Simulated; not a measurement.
# SrNiO2 (Cmcm): tuning --threads

Aim: find the choice of --threads that runs SrNiO2 fastest, at PBE. This setting moves, with any that are tied to it; all else stays.

Program: an electronic-structure code. These are calculated values, not measurements. Logs are shortened: lines on timing, memory, paths and dates and some standing lists are left out, and cuts for length are marked.

## (1) The crystal as given

The structure is orthorhombic, space group Cmcm (No. 63). Conventional cell: a = 3.581 Å, b = 16.362 Å, c = 3.915 Å, α = 90.00°, β = 90.00°, γ = 90.00°. Around Sr (site symmetry m2m) lie 7 O at 2.45 to 2.66 Å. Ni (site symmetry m2m) is surrounded by 4 O at 1.90 to 1.96 Å. O (site symmetry m2m) is surrounded by 1 Ni at 1.96 Å. O (site symmetry m2m) is surrounded by 3 Ni at 1.90 to 1.96 Å.

## (2) With --threads 56

File input.yaml:

```yaml
crystal:
  lattice:
    - [1.7905, -8.181, 0.0]
    - [1.7905, 8.181, 0.0]
    - [0.0, 0.0, 3.915]
  atoms:
    - { symbol: Sr, position: [0.331, 0.669, 0.75] }
    - { symbol: Sr, position: [0.669, 0.331, 0.25] }
    - { symbol: Ni, position: [0.061, 0.939, 0.75], spin: 1.0 }
    - { symbol: Ni, position: [0.939, 0.061, 0.25], spin: 1.0 }
    - { symbol: O, position: [0.181, 0.819, 0.75] }
    - { symbol: O, position: [0.819, 0.181, 0.25] }
    - { symbol: O, position: [0.945, 0.055, 0.75] }
    - { symbol: O, position: [0.055, 0.945, 0.25] }
hamiltonian:
  xc: pbe
  pseudopotentials: { kind: paw }
magnetization:
  spin_polarized: true
kpoints:
  mp_grid: { grid: [6, 6, 6] }
scf:
  occupations: { method: fermi_dirac, width: 0.05 }
output:
  forces: true
  stress: true
  eigenvalues: true
```

Potentials or basis: built-in PAW.

Launch:

```console
$ dft run input.yaml --threads 56 --pin off --max-ram 65536MiB --backend cpu --events-out ev --progress --plain --runs-dir out
```

Output:

```text
Warning: RAYON_NUM_THREADS=56 ignored (pool sized by the plan → 56); use --threads N
basis.fft_grid_basis auto: the FFT boxes are laid along the combinations [[1, 1, 0], [0, 1, 0], [0, 0, 1]] of the cell's own vectors, 3.581, 8.375 and 3.915 Å long. The dense box has 24×60×27 points. Along the cell's own vectors, as sized, it would have 60×60×27, 2.50 times as many. Of the 8 symmetry operations that the crystal satisfies within crystal.symmetry.tolerance (time reversal apart; of a slab, those that keep its plane) the dense box along the cell's own vectors carries 8, and the one as laid loses 4 of those. basis.fft_grid_basis: typed keeps the cell's own vectors: state it where this run's energies or levels are differenced outside the engine with another run's, or held beside a run that keeps those vectors.
Engine: dft, aarch64-unknown-linux-gnu
Pseudopotentials: kind: paw
Pseudopotential: Sr, paw, valence charge 10, recommended cutoff 420 eV (normal), Sr.paw
Pseudopotential: Ni, paw, valence charge 18, recommended cutoff 420 eV (normal), Ni.paw
Pseudopotential: O, paw, valence charge 6, recommended cutoff 420 eV (normal), O.paw
Functional definition: PBE
  parameter kappa = 0.804
  parameter beta = 0.06672455060314922
  exchange = pbe_x(kappa = kappa, mu = beta*pi^2/3)
  correlation = pbe_c(beta = beta)
Crystal: 8 atoms, lattice volume = 114.694 Å³
Basis set: ecut = 420 eV, 2235 PW (Γ), FFT grids on a1+a2, a2, a3, exchange–correlation on 48×120×54 points (8 copies of the dense FFT grid, shifted against one another)
Bands: 50, of which v1, the nominal top of the filled ones, is band 40 counted from 1 (39 counted from 0)
Symmetry: 8 space group operations
Space group: Cmcm (ITA 63), of the structure as read, at distance tolerance 4.9e-5 Å
Magnetic group: BNS 63.457 (UNI 555), of the structure as read, at distance tolerance 4.9e-5 Å
k-points: 52 of 216
Non-local potential: Sr, projectors of the file, l = 0: 3, l = 1: 2, l = 2: 2
Non-local potential: Ni, projectors of the file, l = 0: 3, l = 1: 2, l = 2: 3, l = 3: 1
Non-local potential: O, projectors of the file, l = 0: 2, l = 1: 2, l = 2: 1
PAW form: soft (Blöchl's): semilocal exchange-correlation on the pseudo side does not see the compensation charge
PAW one-centre angular grid: Sr, 110 points (default); XC on 64 Gauss nodes
PAW one-centre angular grid: Ni, 590 points (default); XC on 64 Gauss nodes
PAW one-centre angular grid: O, 110 points (default); XC on 64 Gauss nodes
Initial density: superposition of atomic densities (chi_scale 0.1, normalization cell, long waves kept (reshape's long-wave potential 0.41 eV rms))
Starting moments: Σ|m| = 2 μB on 2 of 8 sites
Initial wavefunctions: pseudopotential atomic-orbital guess
Functional: x = pbe(κ = 0.804, μ = 0.2195149727645171), c = pbe(β = 0.06672455060314922)
[... 25 lines left out ...]
at 2 of the mixer's solves, the last at iteration 10, it left a direction of its history that read negative out of its fit and stepped the other way along it
SCF converged after 19 iterations
Magnetization: 0.6592 μB (40.3296 up, 39.6704 down)
Absolute magnetization: 0.7232 μB (∫|ρ↑−ρ↓|, with the PAW one-centre terms)
Spin contamination: 0.0055 ħ² per cell (⟨S²⟩ above its minimum at these occupations)
Per-site moments (μB) at R_I (Å): [(-0.00025362323604388124, 1.0123987499999996), (-0.0002536232360437898, 1.0123987499999996), (0.2634521229345371, 0.7829217000000002), (0.2634521229345371, 0.7829217000000002), (0.0013116485892620013, 0.8099190000000002), (0.0013116485892619829, 0.8099190000000002), (0.05079575554460846, 0.7829217000000002), (0.050795755544608474, 0.7829217000000002)]
Free energy (F): -21041.847672 eV
Harris-Foulkes:  -21041.847672 eV  (|F-HF|=2.15e-8)
Internal energy: -21041.815429 eV  (E = F + TS)
E sigma→0 (E₀):  -21041.831551 eV
Entropy (-TS):   -0.032243 eV (-4.030 meV/atom)
Fermi energy:    9.504816 eV
--- Per-component energies (eV) ---
  E_band       = -986.152443
  E_kinetic    = 1749.733686
  E_local      = -13410.343812  (includes V_loc(G=0)·N_el)
  E_nonlocal   = 1874.587144
  E_hartree    = 5497.752645
  E_xc         = -810.422814
  E_vxc        = -918.007394  (∫ρ·V_xc dr)
  E_paw        = -9282.667305  (= ΣΔE_a)
  E_vpaw       = -1277.652012  (= ΣTr[D̂ρ^β])
  E_aug_tail   = 0.010527  (compensation charges beyond the density's cutoff)
  E_ewald      = -6660.465500
  E_smearing   = -0.032243  (= −TS)
  E_closure    = 0.000000  (closes the sum)
  Σ components = -21041.847672   (vs F -21041.847672, Δ=0.00e0)
--- Forces (eV/Å), atoms counted from 1 ---
  atom   1  Sr     0.00000000    -0.19700057    -0.00000000
  atom   2  Sr     0.00000000     0.19700057     0.00000000
  atom   3  Ni     0.00000000    -0.54798364    -0.00000000
  atom   4  Ni     0.00000000     0.54798364     0.00000000
  atom   5  O      0.00000000     0.83566255     0.00000000
  atom   6  O      0.00000000    -0.83566255    -0.00000000
  atom   7  O      0.00000000    -0.49370739    -0.00000000
  atom   8  O      0.00000000     0.49370739     0.00000000
  max |Σ_I F_I| component: 5.55e-17 eV/Å
--- Stress (GPa, compression-positive) ---
        2.388513      -0.000000      -0.000000
       -0.000000      -4.958586      -0.000000
       -0.000000      -0.000000      -7.762291
  P = ⅓ Tr σ = -3.4441 GPa (-34.441 kbar)
--- Band table (eV; the first three rows and the last of 104) ---
  k-point 0 ↑: bands = ["-93.7494", "-93.7471", "-54.4799", "-54.4726", "-54.4645", "-54.4581", "-53.4936", "-53.4910", "-24.1966", "-24.1303", "-9.6429", "-8.9803", "-7.9604", "-7.6482", "-6.2595", "-6.1022", "-6.0877", "-5.9726", "-5.8740", "-5.7155", "4.0025", "4.1345", "4.5597", "5.5866", "5.7624", "5.8057", "6.3989", "6.6923", "7.1026", "7.2059", "7.2766", "7.4317", "7.6141", "7.9168", "8.1530", "8.1834", "8.2597", "8.6905", "8.9234", "8.9556", "9.0479", "9.1150", "12.0681", "12.3163", "14.0235", "14.3865", "14.8514", "15.3371", "16.0992", "16.3355"]
  k-point 1 ↑: bands = ["-93.7493", "-93.7472", "-54.4799", "-54.4743", "-54.4629", "-54.4580", "-53.4935", "-53.4912", "-24.1868", "-24.1293", "-9.5505", "-8.9714", "-8.1057", "-7.8866", "-6.1438", "-6.0809", "-6.0763", "-5.9682", "-5.6654", "-5.6409", "3.4701", "3.9928", "4.6077", "4.9381", "5.6706", "5.8088", "6.1617", "6.3882", "7.0697", "7.0719", "7.1458", "7.2236", "7.6718", "8.1090", "8.1780", "8.2583", "8.3338", "8.6204", "8.9982", "9.0646", "9.7247", "9.7256", "12.5351", "12.7419", "14.3629", "14.8153", "14.8419", "15.5370", "16.4268", "16.6118"]
  k-point 2 ↑: bands = ["-93.7488", "-93.7477", "-54.4799", "-54.4771", "-54.4604", "-54.4581", "-53.4930", "-53.4916", "-24.1638", "-24.1305", "-9.3222", "-8.9823", "-8.3556", "-8.2550", "-6.1106", "-6.0315", "-5.9693", "-5.9659", "-5.4334", "-5.3476", "2.8450", "3.3695", "4.3010", "4.3993", "5.5390", "5.7820", "5.8228", "6.0612", "6.7913", "6.8048", "6.8276", "6.9775", "7.7959", "8.0673", "8.4103", "8.5374", "8.5961", "8.6133", "9.1938", "9.2105", "10.5610", "10.6420", "13.6161", "13.8906", "14.6839", "14.9396", "15.8307", "16.0850", "16.2806", "16.7585"]
  k-point 51 ↓: bands = ["-93.4127", "-93.4127", "-54.1688", "-54.1688", "-54.1341", "-54.1341", "-53.1448", "-53.1448", "-24.1421", "-24.1421", "-9.0607", "-9.0607", "-8.3662", "-8.3662", "-6.0390", "-6.0390", "-5.9851", "-5.9851", "-5.2797", "-5.2797", "2.8938", "2.8938", "4.3886", "4.3886", "5.6053", "5.6053", "5.7450", "5.7450", "6.7868", "6.7868", "6.9734", "6.9734", "8.0798", "8.0798", "8.7247", "8.7247", "8.9073", "8.9073", "9.6787", "9.6787", "11.2233", "11.2233", "14.6102", "14.6102", "15.1701", "15.1701", "15.7598", "15.7598", "16.3703", "16.3703"]
```

Wall time 5 s (56 threads of Arm Neoverse N1, host not shared); peak memory 1.8 GiB.

What came out:

- Free energy: -21041.8477 eV
- Pressure: -3.4 GPa
- Largest force: 0.836 eV/Å
- Band gap on the k mesh: none (metal or under the smearing width)
- Net moment: 0.66 μB per cell
- Absolute moment: 0.72 μB per cell
- Site moments: Sr -0.00; Ni +0.26; O +0.00, +0.05 μB

## (3) With --threads 32

input.yaml is that of step 2.

Potentials or basis: built-in PAW.

Launch:

```console
$ dft run input.yaml --threads 32 --pin off --max-ram 65536MiB --backend cpu --events-out ev --progress --plain --runs-dir out
```

Run time: 6.5 s. Hardware: 32 threads of Arm Neoverse N1, host not shared; peak memory 1.5 GiB.

Results (log left out):

```
Free energy            : -21041.8477 eV
Pressure               : -3.4 GPa
Largest force          : 0.836 eV/Å
Band gap on the k mesh : none (metal or under the smearing width)
Net moment             : 0.66 μB per cell
Absolute moment        : 0.72 μB per cell
Site moments           : Sr -0.00; Ni +0.26; O +0.00, +0.05 μB
```

## (4) With --threads 16

input.yaml is that of step 3.

Launch:

```console
$ dft run input.yaml --threads 16 --pin off --max-ram 65536MiB --backend cpu --events-out ev --progress --plain --runs-dir out
```

It took 10 s on 16 threads of Arm Neoverse N1, host not shared; peak memory 1.1 GiB.

It converged, with:

```yaml
Free_energy: -21041.8477 eV
Pressure: -3.4 GPa
Largest_force: 0.836 eV/Å
Band_gap_on_the_k_mesh: none (metal or under the smearing width)
Net_moment: 0.66 μB per cell
Absolute_moment: 0.72 μB per cell
Site_moments: Sr -0.00; Ni +0.26; O +0.00, +0.05 μB
```

## (5) With --threads 8

input.yaml is that of step 4.

Launch:

```console
$ dft run input.yaml --threads 8 --pin off --max-ram 65536MiB --backend cpu --events-out ev --progress --plain --runs-dir out
```

Wall time 16 s (8 threads of Arm Neoverse N1, host not shared); peak memory 0.84 GiB.

It converged, with:

* Free energy: -21041.8477 eV
* Pressure: -3.4 GPa
* Largest force: 0.836 eV/Å
* Band gap on the k mesh: none (metal or under the smearing width)
* Net moment: 0.66 μB per cell
* Absolute moment: 0.72 μB per cell
* Site moments: Sr -0.00; Ni +0.26; O +0.00, +0.05 μB

## (6) With --threads 4

input.yaml is that of step 5.

Potentials or basis: built-in PAW.

Launch:

```console
$ dft run input.yaml --threads 4 --pin off --max-ram 65536MiB --backend cpu --events-out ev --progress --plain --runs-dir out
```

It took 31 s on 4 threads of Arm Neoverse N1, host not shared; peak memory 0.73 GiB.

The run converged. Its results:

```
Free energy            : -21041.8477 eV
Pressure               : -3.4 GPa
Largest force          : 0.836 eV/Å
Band gap on the k mesh : none (metal or under the smearing width)
Net moment             : 0.66 μB per cell
Absolute moment        : 0.72 μB per cell
Site moments           : Sr -0.00; Ni +0.26; O +0.00, +0.05 μB
```

## (7) With --threads 2

input.yaml is that of step 6.

Launch:

```console
$ dft run input.yaml --threads 2 --pin off --max-ram 65536MiB --backend cpu --events-out ev --progress --plain --runs-dir out
```

It took 60 s on 2 threads of Arm Neoverse N1, host not shared; peak memory 0.69 GiB.

Results (log left out):

```
Free energy            : -21041.8477 eV
Pressure               : -3.4 GPa
Largest force          : 0.836 eV/Å
Band gap on the k mesh : none (metal or under the smearing width)
Net moment             : 0.66 μB per cell
Absolute moment        : 0.72 μB per cell
Site moments           : Sr -0.00; Ni +0.26; O +0.00, +0.05 μB
```

## (8) With --threads 1

input.yaml is that of step 7.

Launch:

```console
$ dft run input.yaml --threads 1 --pin off --max-ram 65536MiB --backend cpu --events-out ev --progress --plain --runs-dir out
```

Wall time 1.9 min (1 thread of Arm Neoverse N1, host not shared); peak memory 0.67 GiB.

The run converged. Its results:

| Item | Value |
| --- | --- |
| Free energy | -21041.8477 eV |
| Pressure | -3.4 GPa |
| Largest force | 0.836 eV/Å |
| Band gap on the k mesh | none (metal or under the smearing width) |
| Net moment | 0.66 μB per cell |
| Absolute moment | 0.72 μB per cell |
| Site moments | Sr -0.00; Ni +0.26; O +0.00, +0.05 μB |

## (9) Result

| --threads | energy less the last converged row (meV/atom) | SCF cycles | wall time (s) | peak memory (GiB) |
| --- | --- | --- | --- | --- |
| 56 | 0.00 | 19 | 5 | 1.8 |
| 32 | 0.00 | 19 | 6.5 | 1.5 |
| 16 | 0.00 | 19 | 10 | 1.1 |
| 8 | 0.00 | 19 | 16 | 0.84 |
| 4 | 0.00 | 19 | 31 | 0.73 |
| 2 | 0.00 | 19 | 60 | 0.69 |
| 1 | 0.00 | 19 | 120 | 0.67 |

Fastest here: 56 (5 s); slowest of those that converged: 1 (120 s). These are single runs, one after another on one machine, so differences under about a fifth mean little.

Caveats: semilocal functionals often make such compounds metallic where correlation or magnetic order opens a gap, which also shifts bond lengths.
